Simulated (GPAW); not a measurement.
# GaN (F-43m) in GPAW: settings compared, part 2 of 2

GPAW 26.7.0. Earlier steps stand in the parts before.

## 5. Band structure, r4SCAN, spin-orbit coupling, no magnetisation

The input, run.py:

```python
import numpy as np
import spglib
from ase import Atoms
from ase.dft.bandgap import bandgap
from ase.io import read, write
from ase.units import GPa
from gpaw import GPAW, PW
from gpaw.spinorbit import soc_eigenstates

atoms = read('GaN.cif')
cell, positions, numbers = spglib.find_primitive(
    (atoms.cell[:], atoms.get_scaled_positions(), atoms.numbers), symprec=1e-4)
atoms = Atoms(numbers, cell=cell, scaled_positions=positions, pbc=True)

calc = GPAW(mode=PW(800),
            xc='MGGA_X_R4SCAN+MGGA_C_R2SCAN',
            kpts={'size': (10, 10, 10), 'gamma': True},
            occupations={'name': 'fermi-dirac', 'width': 0.05},
            nbands=11,
            convergence={'density': 1e-05, 'energy': 1e-05},
            maxiter=150,
            txt='gpaw.txt')
atoms.calc = calc
energy = atoms.get_potential_energy()
forces = atoms.get_forces()
stress = atoms.get_stress()
calc.write('gs.gpw')
write('result.traj', atoms)
print(f'Energy: {energy:.6f} eV')
print('Forces (eV/A):')
print(forces.round(4))
print('Stress (GPa):', (stress / GPa).round(3))
print('Fermi level:', round(calc.get_fermi_level(), 4), 'eV')
print(f'Gap: {bandgap(calc)[0]:.4f} eV, direct: {bandgap(calc, direct=True)[0]:.4f} eV')

path = atoms.cell.bandpath('GXWKGLUWLK,UX', npoints=60, eps=1e-4)
bs_calc = calc.fixed_density(kpts=path, symmetry='off', nbands=19,
                             convergence={'bands': 'CBM+6.0', 'eigenstates': 1e-6}, txt='bands.txt')
bs = bs_calc.band_structure()
bs.write('bs.json')
print(f'Gap on the path: {bandgap(bs_calc)[0]:.4f} eV')

soc = soc_eigenstates(bs_calc, theta=0, phi=0, ignore_xc_potential=True)
np.savetxt('soc_bands.dat', soc.eigenvalues(), fmt='%.4f')
mesh = soc_eigenstates('gs.gpw', theta=0, phi=0, ignore_xc_potential=True)
np.savetxt('soc_mesh.dat', mesh.eigenvalues(), fmt='%.4f')
print('Fermi level with spin-orbit coupling:', round(mesh.fermi_level, 4), 'eV')
```

The input, GaN.cif:

```cif
data_GaN
_cell_length_a 4.50700122
_cell_length_b 4.50700122
_cell_length_c 4.50700122
_cell_angle_alpha 90.00000000
_cell_angle_beta 90.00000000
_cell_angle_gamma 90.00000000
_space_group_name_H-M_alt 'F-43m'
_space_group_name_Hall 'F -4 2 3'
_space_group_IT_number 216
loop_
_space_group_symop_operation_xyz
'x,y,z'
'y,-x,-z'
'-x,-y,z'
'-y,x,-z'
'x,-y,-z'
'y,x,z'
'-x,y,-z'
'-y,-x,z'
'z,x,y'
'-z,y,-x'
'z,-x,-y'
'-z,-y,x'
'-z,x,-y'
'z,y,x'
'-z,-x,y'
'z,-y,-x'
'y,z,x'
'-x,-z,y'
'-y,z,-x'
'x,-z,-y'
'-y,-z,x'
'x,z,y'
'y,-z,-x'
'-x,z,-y'
'x,y+1/2,z+1/2'
'y,-x+1/2,-z+1/2'
'-x,-y+1/2,z+1/2'
'-y,x+1/2,-z+1/2'
'x,-y+1/2,-z+1/2'
'y,x+1/2,z+1/2'
'-x,y+1/2,-z+1/2'
'-y,-x+1/2,z+1/2'
'z,x+1/2,y+1/2'
'-z,y+1/2,-x+1/2'
'z,-x+1/2,-y+1/2'
'-z,-y+1/2,x+1/2'
'-z,x+1/2,-y+1/2'
'z,y+1/2,x+1/2'
'-z,-x+1/2,y+1/2'
'z,-y+1/2,-x+1/2'
'y,z+1/2,x+1/2'
'-x,-z+1/2,y+1/2'
'-y,z+1/2,-x+1/2'
'x,-z+1/2,-y+1/2'
'-y,-z+1/2,x+1/2'
'x,z+1/2,y+1/2'
'y,-z+1/2,-x+1/2'
'-x,z+1/2,-y+1/2'
'x+1/2,y,z+1/2'
'y+1/2,-x,-z+1/2'
'-x+1/2,-y,z+1/2'
'-y+1/2,x,-z+1/2'
'x+1/2,-y,-z+1/2'
'y+1/2,x,z+1/2'
'-x+1/2,y,-z+1/2'
'-y+1/2,-x,z+1/2'
'z+1/2,x,y+1/2'
'-z+1/2,y,-x+1/2'
'z+1/2,-x,-y+1/2'
'-z+1/2,-y,x+1/2'
'-z+1/2,x,-y+1/2'
'z+1/2,y,x+1/2'
'-z+1/2,-x,y+1/2'
'z+1/2,-y,-x+1/2'
'y+1/2,z,x+1/2'
'-x+1/2,-z,y+1/2'
'-y+1/2,z,-x+1/2'
'x+1/2,-z,-y+1/2'
'-y+1/2,-z,x+1/2'
'x+1/2,z,y+1/2'
'y+1/2,-z,-x+1/2'
'-x+1/2,z,-y+1/2'
'x+1/2,y+1/2,z'
'y+1/2,-x+1/2,-z'
'-x+1/2,-y+1/2,z'
'-y+1/2,x+1/2,-z'
'x+1/2,-y+1/2,-z'
'y+1/2,x+1/2,z'
'-x+1/2,y+1/2,-z'
'-y+1/2,-x+1/2,z'
'z+1/2,x+1/2,y'
'-z+1/2,y+1/2,-x'
'z+1/2,-x+1/2,-y'
'-z+1/2,-y+1/2,x'
'-z+1/2,x+1/2,-y'
'z+1/2,y+1/2,x'
'-z+1/2,-x+1/2,y'
'z+1/2,-y+1/2,-x'
'y+1/2,z+1/2,x'
'-x+1/2,-z+1/2,y'
'-y+1/2,z+1/2,-x'
'x+1/2,-z+1/2,-y'
'-y+1/2,-z+1/2,x'
'x+1/2,z+1/2,y'
'y+1/2,-z+1/2,-x'
'-x+1/2,z+1/2,-y'
loop_
_atom_site_label
_atom_site_type_symbol
_atom_site_symmetry_multiplicity
_atom_site_Wyckoff_symbol
_atom_site_fract_x
_atom_site_fract_y
_atom_site_fract_z
_atom_site_occupancy
Ga1 Ga 4 a 0.0000000000 0.0000000000 0.0000000000 1
N1 N 4 d 0.2500000000 0.2500000000 0.7500000000 1
```

On the command line:

```
$ OMP_NUM_THREADS=1 python run.py
```

Hardware: 1 thread of Arm Neoverse V1, shared host.

The run converged. Its results:

* Free energy: -22.9771 eV
* Pressure: 4.0 GPa
* Band gap on the k mesh: 2.24 eV, direct
* Band gap along the path: 2.24 eV, direct

Levels at the corners of the path, in eV from the valence-band top:
```csv
point,band 6,band 7,band 8,band 9,band 10,band 11
Γ,0.00,0.00,0.00,2.24,2.24,10.81
X,-2.77,-2.72,-2.72,3.81,3.81,7.29
W,-3.87,-3.67,-3.61,6.80,6.81,9.22
K,-4.33,-2.22,-2.21,5.52,5.53,8.63
Γ,0.00,0.00,0.00,2.24,2.24,10.81
L,-1.01,-0.97,-0.97,5.24,5.24,9.55
U,-4.33,-2.22,-2.21,5.52,5.53,8.63
W,-3.87,-3.67,-3.61,6.80,6.81,9.22
L,-1.01,-0.97,-0.97,5.24,5.24,9.55
K,-4.33,-2.22,-2.21,5.52,5.53,8.63
U,-4.33,-2.22,-2.21,5.52,5.53,8.63
X,-2.77,-2.72,-2.72,3.81,3.81,7.29
```

Caveat: spin-orbit coupling was added after a scalar SCF, so levels and gaps hold it while energy, forces, pressure and moments don't; this program's spin-orbit splittings come out too wide for heavy elements; the PAW data sets were made with another functional, which shifts forces and pressure a little.

## 6. Band structure, BLYP, spin-orbit coupling, no magnetisation

The input, run.py:

```python
import numpy as np
from ase.dft.bandgap import bandgap
from ase.io import write
from ase.spacegroup import crystal
from ase.units import GPa
from gpaw import GPAW, PW, setup_paths
from gpaw.spinorbit import soc_eigenstates

setup_paths.insert(0, '.')

# Ga 4a
# N 4d
atoms = crystal(['Ga', 'N'],
                basis=[[0.0, 0.0, 0.0],
                       [0.25, 0.25, 0.75]],
                spacegroup=216, setting=1,  # F-43m
                cellpar=[4.50700122, 4.50700122, 4.50700122, 90.0, 90.0, 90.0],
                primitive_cell=True)

calc = GPAW(mode=PW(800),
            xc='BLYP',
            kpts={'size': (10, 10, 10), 'gamma': True},
            occupations={'name': 'fermi-dirac', 'width': 0.05},
            nbands=11,
            convergence={'density': 1e-05, 'energy': 1e-05},
            eigensolver='davidson',
            maxiter=150,
            txt='gpaw.txt')
atoms.calc = calc
energy = atoms.get_potential_energy()
forces = atoms.get_forces()
stress = atoms.get_stress()
calc.write('gs.gpw')
write('result.traj', atoms)
print(f'Energy: {energy:.6f} eV')
print('Forces (eV/A):')
print(forces.round(4))
print('Stress (GPa):', (stress / GPa).round(3))
print('Fermi level:', round(calc.get_fermi_level(), 4), 'eV')
print(f'Gap: {bandgap(calc)[0]:.4f} eV, direct: {bandgap(calc, direct=True)[0]:.4f} eV')

path = atoms.cell.bandpath('GXWKGLUWLK,UX', npoints=100, eps=1e-4)
bs_calc = calc.fixed_density(kpts=path, symmetry='off', nbands=19,
                             convergence={'bands': 'CBM+6.0', 'eigenstates': 1e-6}, txt='bands.txt')
bs = bs_calc.band_structure()
bs.write('bs.json')
print(f'Gap on the path: {bandgap(bs_calc)[0]:.4f} eV')

soc = soc_eigenstates(bs_calc, theta=0, phi=0)
np.savetxt('soc_bands.dat', soc.eigenvalues(), fmt='%.4f')
mesh = soc_eigenstates('gs.gpw', theta=0, phi=0)
np.savetxt('soc_mesh.dat', mesh.eigenvalues(), fmt='%.4f')
print('Fermi level with spin-orbit coupling:', round(mesh.fermi_level, 4), 'eV')
```

Potentials or basis: PAW data sets generated in the run's folder for this functional, pw.

On the command line:

```
$ gpaw-setup -f BLYP Ga N
$ OMP_NUM_THREADS=1 python run.py
```

gpaw.txt:

```text
__  _  _
 | _ |_)|_||  |
 |__||  | ||/\| - 26.7.0

Input parameters:
  mode=PW(ecut=800.0),
  convergence={'density': 1e-05, 'energy': 1e-05},
  eigensolver=Davidson(niter=2),
  kpts=MonkhorstPack(size=(10, 10, 10), gamma=True),
  maxiter=150,
  nbands=11,
  occupations=Occupations(name='fermi-dirac', width=0.05),
  xc=XC(name='BLYP')

Diagonalizing LCAO Hamiltonian
Converting LCAO to pw mode

                  N

       Ga

Atoms  # Å, Bohr magnetons
|   | symbol |        x |        y |        z |    initial magnetic moments |
|---|--------|----------|----------|----------|-----------------------------|
| 0 |     Ga | 0.000000 | 0.000000 | 0.000000 | ( 0.0000,  0.0000,  0.0000) |
| 1 |      N | 3.380251 | 3.380251 | 3.380251 | ( 0.0000,  0.0000,  0.0000) |

Unit cell  # Å
| periodic |        x |        y |        z |  lengths |    angles |
|----------|----------|----------|----------|----------|-----------|
|      yes | 0.000000 | 2.253501 | 2.253501 | 3.186931 | 60.000000 |
|      yes | 2.253501 | 0.000000 | 2.253501 | 3.186931 | 60.000000 |
|      yes | 2.253501 | 2.253501 | 0.000000 | 3.186931 | 60.000000 |

Number of symmetries: 24
Symmetry operations  # r_c * U_cc + t_c -> r_c
|    | kind |            matrix            |
|----|------|------------------------------|
|  0 |  E   |  1, 0, 0,  0, 1, 0,  0, 0, 1 |
|  1 |  σ   |  1, 0, 0,  0, 0, 1,  0, 1, 0 |
|  2 |  σ   |  1, 0,-1,  0, 1,-1,  0, 0,-1 |
|  3 |  C3  |  1, 0,-1,  0, 0,-1,  0, 1,-1 |
|  4 |  C3  |  1,-1, 0,  0,-1, 1,  0,-1, 0 |
|  5 |  σ   |  1,-1, 0,  0,-1, 0,  0,-1, 1 |
|  6 |  σ   |  0, 1, 0,  1, 0, 0,  0, 0, 1 |
|  7 |  C3  |  0, 1, 0,  0, 0, 1,  1, 0, 0 |
|  8 |  C2  |  0, 1,-1,  1, 0,-1,  0, 0,-1 |
|  9 |  S4  |  0, 1,-1,  0, 0,-1,  1, 0,-1 |
| 10 |  C3  |  0, 0, 1,  1, 0, 0,  0, 1, 0 |
| 11 |  σ   |  0, 0, 1,  0, 1, 0,  1, 0, 0 |
| 12 |  S4  |  0, 0,-1,  1, 0,-1,  0, 1,-1 |
| 13 |  C3  |  0, 0,-1,  0, 1,-1,  1, 0,-1 |
| 14 |  S4  |  0,-1, 1,  1,-1, 0,  0,-1, 0 |
| 15 |  C2  |  0,-1, 1,  0,-1, 0,  1,-1, 0 |
| 16 |  C3  |  0,-1, 0,  1,-1, 0,  0,-1, 1 |
| 17 |  S4  |  0,-1, 0,  0,-1, 1,  1,-1, 0 |
| 18 |  S4  | -1, 1, 0, -1, 0, 1, -1, 0, 0 |
| 19 |  C3  | -1, 1, 0, -1, 0, 0, -1, 0, 1 |
| 20 |  C3  | -1, 0, 1, -1, 1, 0, -1, 0, 0 |
| 21 |  S4  | -1, 0, 1, -1, 0, 0, -1, 1, 0 |
| 22 |  σ   | -1, 0, 0, -1, 1, 0, -1, 0, 1 |
| 23 |  C2  | -1, 0, 0, -1, 0, 1, -1, 1, 0 |

BZ-sampling:
  Number of BZ points: 1000
  Number of IBZ points: 47

  Monkhorst-Pack size: [10, 10, 10]
  Monkhorst-Pack shift: [0.05, 0.05, 0.05]

[... 78 lines left out ...]
    | kind |    occ | energy [eV] | rcut [Å] |
    |------|--------|-------------|----------|
    |   2s |  2.000 |     -18.447 |    0.603 |
    |   2p |  3.000 |      -7.063 |    0.529 |
    |    s |        |       8.764 |    0.603 |
    |    p |        |      20.148 |    0.529 |
    |    d |        |       0.000 |    0.577 |

    Using partial waves for N as LCAO basis

Reference energy: -54378.754124  # eV

eigensolver:
  Davidson
  Converge bands: occupied
  niter=2

density mixing:
  MSR1-Mixer
  Pratt-step length: 0.05
  Maximum mixing coefficient: 0.75
  Old densities: 10
  SVD Regularization: 0.005
  Good broyden scale: 1.0
  Trust region scale: 1.0
  Backstep threshold: 4.0
  History deletion threshold: 6.0
  Fourier metric: weight=20.0, sigma=0.015

occupation numbers:
  Fermi-Dirac:
    width: 0.0500  # eV

poisson solver:
  ecut: 6400.0  # eV

xc functional:
  name: BLYP with 2 nearest neighbor stencil

convergence criteria:
- Maximum integral of absolute [dens]ity change: 1e-05 electrons / valence electron
- Maximum [total energy] change in last 3 cyles: 1e-05 eV / valence electron
- Maximum integral of absolute [eigenst]ate change: 4e-08 eV^2 / valence electron
maximum number of iterations: 150

SCF iterations
|iter     | |      energy | eigst |  dens |
|---------|-|-------------|-------|-------|
|iter:   1| |  -13.059866 | -0.15 |       |
|iter:   2| |  -12.476040 | -2.03 | -0.54 |
|iter:   3| |  -10.917272 | -0.66 | -0.59 |
|iter:   4| |  -10.908586 | -2.68 | -1.29 |
|iter:   5| |  -10.905996 | -3.16 | -1.53 |
|iter:   6| |  -10.905717 | -4.46 | -2.60 |
|iter:   7| |  -10.905724 | -5.52 | -3.15 |
|iter:   8| |  -10.905724c| -7.42c| -3.88 |
|iter:   9| |  -10.905724c| -8.50c| -4.77 |
|iter:  10| |  -10.905724c| -9.55c| -5.32c|

Converged in 10 steps
Energy contributions relative to reference atoms: (reference = -54378.754124)

Energy contributions:
  Kinetic:          37.113443
  Coulomb:         -32.500995
  Zero:              0.148938
  External:          0.000000
  Xc:              -15.667110
  Entropy:          -0.000000
  Spinorbit:         0.000000
  ----------------------------
  Free energy:     -10.905724
  Extrapolated:    -10.905724

dipole moment: (-10.283439, -10.283439, -10.283439)  # |e|*Ang

Fermi level: 7.785
Eigenvalues  # (at kpt = [0.000, 0.000, 0.000])
| band index |      eig [eV] | occ [0-2] |
|------------|---------------|-----------|
|          0 |        -9.009 |     2.000 |
|          1 |         6.771 |     2.000 |
|          2 |         6.771 |     2.000 |
|          3 |         6.771 |     2.000 |
|          4 |         8.739 |     0.000 |
|          5 |        17.184 |     0.000 |
|          6 |        17.184 |     0.000 |
|          7 |        17.184 |     0.000 |
|          8 |        24.695 |     0.000 |
|          9 |        25.299 |     0.000 |
|         10 |        25.405 |     0.000 |

Gap: 1.968 eV
Transition (v -> c):
  (s=0, k=0, n=3, [0.00, 0.00, 0.00]) -> (s=0, k=0, n=4, [0.00, 0.00, 0.00])
No difference between direct/indirect transitions

Forces  # eV/Ang
|        x |       y |       z |
|----------|---------|---------|
| -0.00000 | 0.00000 | 0.00000 |  # Ga   0
|  0.00000 | 0.00000 | 0.00000 |  # N    1

Stress tensor  # eV/Ang^3
|         x |         y |         z |
|-----------|-----------|-----------|
| -0.106662 |  0.000000 |  0.000000 |
|  0.000000 | -0.106662 |  0.000000 |
|  0.000000 |  0.000000 | -0.106662 |

# Writing to gs.gpw (mode='')
```

Hardware: 1 thread of Arm Neoverse V1, shared host.

What came out:

- Free energy: -10.9057 eV
- Pressure: 17.1 GPa
- Band gap on the k mesh: 1.96 eV, direct
- Band gap along the path: 1.96 eV, direct

Levels at the corners of the path, in eV from the valence-band top:
```tsv
point	band 6	band 7	band 8	band 9	band 10	band 11
Γ	0.00	0.00	0.00	1.96	1.96	10.17
X	-2.65	-2.60	-2.60	3.66	3.66	6.78
W	-3.68	-3.52	-3.46	6.50	6.52	8.38
K	-4.14	-2.12	-2.12	5.28	5.28	7.94
Γ	0.00	0.00	0.00	1.96	1.96	10.17
L	-0.97	-0.93	-0.93	4.79	4.79	8.98
U	-4.14	-2.12	-2.12	5.28	5.28	7.94
W	-3.68	-3.52	-3.46	6.50	6.52	8.38
L	-0.97	-0.93	-0.93	4.79	4.79	8.98
K	-4.14	-2.12	-2.12	5.28	5.28	7.94
U	-4.14	-2.12	-2.12	5.28	5.28	7.94
X	-2.65	-2.60	-2.60	3.66	3.66	6.78
```

Caveat: spin-orbit coupling was added after a scalar SCF, so levels and gaps hold it while energy, forces, pressure and moments don't; this program's spin-orbit splittings come out too wide for heavy elements; so large a pressure means that the cell lies far from this level's equilibrium, or that cutoff or potentials fall short.

## 7. Overview

```tsv
task	level	potentials or basis	spin	band path	band points	spin axis theta (degrees)	spin axis phi (degrees)	eigensolver	gap on the mesh (eV)	pressure (GPa)
single point	TB-mBJ	GPAW PAW data sets for LDA (gpaw-data 1.2.1), pw	off	-	-	-	-	-	3.23	-
equation of state	mBEEF	GPAW PAW data sets (gpaw-data 1.2.1), pw	off	-	-	-	-	-	-	-
band structure	r4SCAN	GPAW PAW data sets (gpaw-data 1.2.1), pw	SOC, no magnetisation	GXWKGLUWLK,UX	60	0	0	-	2.24	4.0
band structure	BLYP	PAW data sets generated in the run's folder for this functional, pw	SOC, no magnetisation	GXWKGLUWLK,UX	100	0	0	davidson	1.96	17.1
```

Alike in all rows: cell as given; k mesh 10 × 10 × 10; cutoff (eV) 800; smearing fermi-dirac 0.05 eV.

Caveats: the PAW data sets were made with another functional, which shifts forces and pressure a little (some runs); spin-orbit coupling was added after a scalar SCF, so levels and gaps hold it while energy, forces, pressure and moments don't (some runs); this program's spin-orbit splittings come out too wide for heavy elements (some runs); a model potential gives levels but no total energy (some runs); so large a pressure means that the cell lies far from this level's equilibrium, or that cutoff or potentials fall short (some runs).

Absolute energies hang on the potentials; compare differences alone.

## 8. Against experiment

Step 2. Against the measured gap of GaN, 3.299 eV (direct; 0 K; a printed reference work, textbook), the calculated 3.23 eV is off by -0.07 eV. Spin-orbit coupling on Ga is left out. The value is that of TB-mBJ, without temperature or zero-point motion. The cell is a database's relaxed one, not the measured one, which moves gaps too.

Step 5. A measured gap of GaN is 3.299 eV (direct; 0 K; a printed reference work, textbook); the calculated 2.24 eV misses it by -1.05 eV. The value is that of r4SCAN, without temperature or zero-point motion. The cell is a database's relaxed one, not the measured one, which moves gaps too.

Step 6. Against the measured gap of GaN, 3.299 eV (direct; 0 K; a printed reference work, textbook), the calculated 1.96 eV is off by -1.34 eV. The value is that of BLYP, without temperature or zero-point motion. Semilocal functionals fall short of measured gaps as a rule. The cell is a database's relaxed one, not the measured one, which moves gaps too.
